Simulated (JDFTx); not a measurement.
# CaH2O2 (Portlandite) under changes of volume

One of the cells (10.957 Å³/atom); the others are scaled copies at fixed shape and fractional positions:

```xyz
5
Lattice="3.5890 0.0000 0.0000 -1.7945 3.1082 0.0000 0.0000 0.0000 4.9110" Properties=species:S:1:pos:R:3 pbc="T T T"
Ca    0.0000    0.0000    0.0000
O     1.7945    1.0361    1.1497
O     0.0000    2.0721    3.7613
H     1.7945    1.0361    2.1044
H     0.0000    2.0721    2.8066
```

```yaml
Program: JDFTx 1.7.0 (patched build)
Functional: PBEsol
Potentials_or_basis: PseudoDojo-SR-PBEsol-0.4.1-standard with smoothed tails
Cutoff: 1143 eV
Density_cutoff: 9143 eV
k_mesh: 9 × 9 × 6
Occupations: fermi-dirac, width 0.05 eV
Spin: no spin polarisation
```

```csv
volume (Å³/atom),energy over the lowest point (meV/atom),pressure (GPa),gap on the mesh (eV),largest force (eV/Å)
10.299,10.91,5.9,4.34,1.917
10.518,4.39,3.6,4.26,1.528
10.738,0.85,1.5,4.18,1.160
10.957,0.00,-0.3,4.10,0.911
11.176,1.59,-2.0,4.03,0.688
11.395,5.39,-3.6,3.96,0.476
11.614,?,?,?,?
```

Problem. What does the run at 11.614 Å³/atom give?

Solution. Energy over the lowest point 11.18 meV/atom; pressure -4.9 GPa; gap on the mesh 3.89 eV; largest force 0.275 eV/Å.

Worked out: A Birch-Murnaghan fit of order 3 (a polynomial in V^(-2/3)) to the other rows has its minimum at 10.92 Å³/atom with B0 = V·E''(V) = 90 GPa and B' = 3.9 at fixed shape and positions, which overstates the stiffness. It gives 11.18 meV/atom at 11.614 Å³/atom, against the run's 11.18, and -dE/dV = -4.9 GPa, against -4.9. A straight line through the other rows of the gap, of slope -3.77 eV per unit of ln V (its deformation potential), extrapolates to 3.89 eV, against the run's 3.89.

Energies are extrapolated to zero smearing.

Caveats: an odd mesh through Γ misses points on the zone boundary, where band edges often lie; forces of over 1 eV/Å show positions far from the minimum, so gaps and moduli don't describe the material at rest (some runs).

Run times: 7 timed runs behind this (PBEsol equation of state; inputs of 5 atoms) took 5.6 to 7.7 min of wall time each (median 5.9 min), on one thread of Intel Xeon Platinum 8259CL (Skylake/Cascade Lake). Launch command: `jdftx -c 1 -i CaH2O2.in -o CaH2O2.out`. The hosts were shared with other jobs, which can slow a run.
